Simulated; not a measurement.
CrB₄: reading a single point

```xyz
5
Lattice="-2.3923 2.7620 1.4452 2.3923 -2.7620 1.4452 2.3923 2.7620 -1.4452" Properties=species:S:1:pos:R:3 pbc="T T T"
Cr    0.0000    0.0000    0.0000
B     0.8378    1.9086    0.0000
B     1.5545    0.8535    1.4452
B     0.8378    3.6155    0.0000
B     1.5545   -0.8535    1.4452
```

The numbers come from plane-wave PAW DFT: PBE, spin-orbit coupling, 420 eV, 7×7×7 Γ-centred k points, fermi-dirac occupations (width 0.1 eV). Nothing was relaxed.

The state carries no moments; the state need not be the lowest.

Question: How is the charge shared?

Answer: Bader charges in e: Cr +0.95, B -0.24. In the mean Cr gives up most and B takes most.

Question: Is it stable against the elements?

Answer: -0.21 eV an atom against the elements' usual phases (free molecules for gases, crystals otherwise, with no correction for O₂ or N₂), so it is bound against them; other compounds may still compete. Relaxing would lower it.

Question: What does the stress say?

Answer: The pressure is -3.9 GPa (compression positive), so with the atoms held at these fractions the cell would first shrink; the forces are large, so a full relaxation may end otherwise. The principal stresses -14.3, -4.1, 6.6 GPa differ, so its shape would change too.

Question: Metal or insulator?

Answer: It is a metal on this mesh, though the bands barely overlap, with about 0.55 states/eV a cell as the mean within 0.25 eV of the Fermi level, mostly Cr d (78 %) and B p (20 %).

Origin: a database entry at a rescaled volume. Caveats: forces this large suggest misplaced atoms in the database entry; the k mesh is coarse if the cell is a metal; atoms or cell far from equilibrium; the SCF threshold is loose for a stress.

Timing: the run behind this (5 atoms in its input) took 2.4 min on 2 threads (processor not recorded). The program was a development build.
